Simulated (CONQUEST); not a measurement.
# LaZn under changes of volume

One of the cells (26.367 Å³/atom); the others are scaled copies at fixed shape and fractional positions:

```
CELL_PARAMETERS angstrom
3.75000 0.00000 0.00000
0.00000 3.75000 0.00000
0.00000 0.00000 3.75000
ATOMIC_POSITIONS crystal
La 0.50000 0.50000 0.50000
Zn 0.00000 0.00000 0.00000
```

| Quantity | Value |
| --- | --- |
| Program | CONQUEST 1.3 |
| Functional | PBE |
| Potentials or basis | PseudoDojo NC PBE, DZP, grid of 36 × 36 × 36 points |
| k mesh | 7 × 7 × 7 |
| Occupations | fermi-dirac, width 0.05 eV |
| Spin | no spin polarisation |

| volume (Å³/atom) | energy over the lowest point (meV/atom) | pressure (GPa) |
| --- | --- | --- |
| 24.785 | ? | ? |
| 25.313 | 41.73 | 5.9 |
| 25.840 | 25.20 | 3.9 |
| 26.367 | 14.01 | 2.8 |
| 26.895 | 6.14 | 1.6 |
| 27.422 | 1.66 | 0.9 |
| 27.949 | 0.00 | 0.1 |

Question: What does the run at 24.785 Å³/atom give?

Answer: Energy over the lowest point 63.22 meV/atom; pressure 7.2 GPa.

Worked out: A Birch-Murnaghan fit of order 3 (a polynomial in V^(-2/3)) to the other rows has its minimum at 28.12 Å³/atom, just outside them, with B0 = V·E''(V) = 32 GPa (rough, since the energies scatter). It gives 63.71 meV/atom at 24.785 Å³/atom, against the run's 63.22, and -dE/dV = 7.7 GPa, against 7.2.

Energies are extrapolated to zero smearing.

Caveats: the basis of atomic orbitals isn't converged, which shifts pressures, moduli and gaps.

Timing: 7 timed runs behind this (PBE equation of state) took 50 to 57 s of wall time each (median 53 s), on one thread of AMD EPYC 9R14 (Zen 4). Launch command: `Conquest`. The hosts were shared with other jobs, which can slow a run.
